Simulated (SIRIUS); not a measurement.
The system is CaF2 (Fluorite).

```
Ca F
1.0
     0.00000    2.73100    2.73100
     2.73100    0.00000    2.73100
     2.73100    2.73100    0.00000
Ca F
1 2
Direct
  0.00000 0.00000 0.00000
  0.75000 0.75000 0.75000
  0.25000 0.25000 0.25000
```

* Program: SIRIUS 7.12.0
* Task: single point
* Functional: PBEsol
* Potentials or basis: PseudoDojo 0.4.1 PBEsol standard (scalar relativistic)
* Cutoff: 1152 eV
* Density cutoff: 4606 eV
* k mesh: 8 × 8 × 8
* Occupations: fermi-dirac, width 0.05 eV
* Spin: no spin polarisation

On this cell: pressure -2.1 GPa; largest force zero by symmetry; band gap on the k mesh 7.14 eV.

The same run follows on a disturbed copy (atoms moved at random, drawn with an rms of 0.05 Å):

```
Ca F
1.0
     0.00000    2.73100    2.73100
     2.73100    0.00000    2.73100
     2.73100    2.73100    0.00000
Ca F
1 2
Direct
  0.01836 0.99261 0.98939
  0.74299 0.75433 0.75807
  0.25247 0.23975 0.24184
```

What changes?

The energy moves by +7.2 meV/atom; pressure -1.8 GPa; largest force 0.370 eV/Å; band gap on the k mesh 7.12 eV.

Forces in eV/Å, atoms in the order of the input:
```
Ca   0.149 -0.138 -0.189
F   -0.365  0.022  0.056
F    0.216  0.116  0.133
```

Stress tensor (GPa, compression positive):
```
-1.70  0.02  0.01
 0.02 -1.87  0.76
 0.01  0.76 -1.89
```

A k mesh can miss the band edges.

Time and hardware: of two timed runs behind this (PBEsol single point; inputs of 3 atoms), the shorter needed 46 s of wall time and the longer 4.1 min, on one thread of AMD EPYC 7R43 (Zen 3) or Intel Xeon 6975P-C (Granite Rapids). The hosts were shared, so the times are rough.
